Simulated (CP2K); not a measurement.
Fitting the LDA energy curve of LaAg

```cif
data_structure
_symmetry_space_group_name_H-M 'Pm-3m'
_symmetry_Int_Tables_number 221
_cell_length_a 3.7600
_cell_length_b 3.7600
_cell_length_c 3.7600
_cell_angle_alpha 90.000
_cell_angle_beta 90.000
_cell_angle_gamma 90.000
_cell_volume 53.16
loop_
_atom_site_label
_atom_site_type_symbol
_atom_site_symmetry_multiplicity
_atom_site_Wyckoff_symbol
_atom_site_fract_x
_atom_site_fract_y
_atom_site_fract_z
_atom_site_occupancy
La1 La 1 b 0.50000 0.50000 0.50000 1
Ag1 Ag 1 a 0.00000 0.00000 0.00000 1
```

The cell was scaled at fixed shape and fractions and run with CP2K, GTH_POTENTIALS La GTH-PADE-q11, Ag GTH-PADE-q11; TZVP-MOLOPT-SR-GTH, TZVP-MOLOPT-PBE-GTH basis; LDA, k mesh 7 × 7 × 7 on the cell of 2 atoms, fermi-dirac occupations of 0.01 eV, no spin polarisation, no spin-orbit coupling. Energies are those that the program minimises, any entropy of the smearing included. For a metal such a mesh isn't converged to the digits shown.

| V (Å³/atom) | energy over the lowest row (meV/atom) |
| --- | --- |
| 24.9840 | 3.30 |
| 25.5155 | 0.00 |
| 26.0471 | 1.46 |
| 26.5787 | 7.15 |
| 27.1103 | 16.51 |
| 27.6418 | ? |
| 28.1734 | 44.72 |

Q: Fit the third-order Birch-Murnaghan form, give V0, B0 and B′, and predict the energy left open.

A: With y = (V0/V)^(2/3), E = E0 + (9 V0 B0/16) [(y - 1)³ B′ + (y - 1)² (6 - 4y)]. Least squares through the rows shown give V0 = 25.6079 Å³/atom, E0 = -0.07 meV, B0 = 67.59 GPa (1 eV/Å³ = 160.218 GPa) and B′ = 5.00, with a largest miss of 0.01 meV. At V = 27.6418 the form with these constants gives 29.18 meV; the run gave 29.14 meV an atom.

Time and hardware: the LDA equation of state behind this (2 atoms in its input) needed 7.8 min on one thread of Arm Neoverse V2. The host was shared, so the time is rough.
